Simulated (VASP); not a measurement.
# Find the fault: ZnS, equation of state

ZnS, F-43m (no. 216), 2 atoms in the cell. PBE; PAW potentials Zn, S (PBE set).

The run ends normally, but its results are wrong: bulk modulus 190 in place of 69.04 GPa; equilibrium volume 19.57 in place of 20.21 Å³/atom.

The input:

INCAR:
```
SYSTEM = ZnS
  ALGO = Normal
  EDIFF = 1E-6
  EFERMI = MIDGAP
  ENCUT = 160
  GGA = PE
  GGA_COMPAT = .False.
  ISIF = 2
  ISMEAR = 0
  LASPH = .True.
  LCHARG = .False.
  LREAL = .False.
  LWAVE = .False.
  NELM = 80
  NSW = 0
  PREC = Low
  SIGMA = 0.03
```

KPOINTS:
```
Automatic mesh
0
Gamma
  7 7 7
  0 0 0
```

POSCAR.step1:
```
ZnS
1.0
    0.0000000000      2.6279350084      2.6279350084
    2.6279350084      0.0000000000      2.6279350084
    2.6279350084      2.6279350084      0.0000000000
Zn S
1 1
Direct
    0.7500000000      0.7500000000      0.7500000000
    0.0000000000      0.0000000000      0.0000000000
```

POSCAR.step2:
```
ZnS
1.0
    0.0000000000      2.6654820099      2.6654820099
    2.6654820099      0.0000000000      2.6654820099
    2.6654820099      2.6654820099      0.0000000000
Zn S
1 1
Direct
    0.7500000000      0.7500000000      0.7500000000
    0.0000000000      0.0000000000      0.0000000000
```

POSCAR.step3:
```
ZnS
1.0
    0.0000000000      2.7020000000      2.7020000000
    2.7020000000      0.0000000000      2.7020000000
    2.7020000000      2.7020000000      0.0000000000
Zn S
1 1
Direct
    0.7500000000      0.7500000000      0.7500000000
    0.0000000000      0.0000000000      0.0000000000
```

POSCAR.step4:
```
ZnS
1.0
    0.0000000000      2.7375567091      2.7375567091
    2.7375567091      0.0000000000      2.7375567091
    2.7375567091      2.7375567091      0.0000000000
Zn S
1 1
Direct
    0.7500000000      0.7500000000      0.7500000000
    0.0000000000      0.0000000000      0.0000000000
```

POSCAR.step5:
```
ZnS
1.0
    0.0000000000      2.7722130048      2.7722130048
    2.7722130048      0.0000000000      2.7722130048
    2.7722130048      2.7722130048      0.0000000000
Zn S
1 1
Direct
    0.7500000000      0.7500000000      0.7500000000
    0.0000000000      0.0000000000      0.0000000000
```

Commands (each step's output is kept before the next begins):
```
cat potpaw_PBE.64/Zn/POTCAR potpaw_PBE.64/S/POTCAR > POTCAR
cp POSCAR.step1 POSCAR
mpirun -np 1 vasp_std > vasp.out
cp POSCAR.step2 POSCAR
mpirun -np 1 vasp_std > vasp.out
cp POSCAR.step3 POSCAR
mpirun -np 1 vasp_std > vasp.out
cp POSCAR.step4 POSCAR
mpirun -np 1 vasp_std > vasp.out
cp POSCAR.step5 POSCAR
mpirun -np 1 vasp_std > vasp.out
```

## Answer

Cause: cutoff low enough for a jagged curve. At a fixed ENCUT the number of plane waves jumps as the cell grows. At a low cutoff these jumps bend the energy curve.

Changes that mend it:
```
(all steps)
- PREC = Low
- ENCUT = 160
+ PREC = Accurate
+ ENCUT = 360
```

The faulty run was also given a lower NELM, to keep it short.

The working inputs serve as the yardstick here. Their own meshes and cutoffs needn't be converged.

Wall times with 2 atoms in the input: PBE equation of state (2 runs), 13 to 27 s each; PBE relaxation, 24 min. They ran on one MPI rank of Intel Xeon Platinum 8259CL (Skylake/Cascade Lake). This isn't a like-for-like benchmark. The hosts were shared with other jobs.
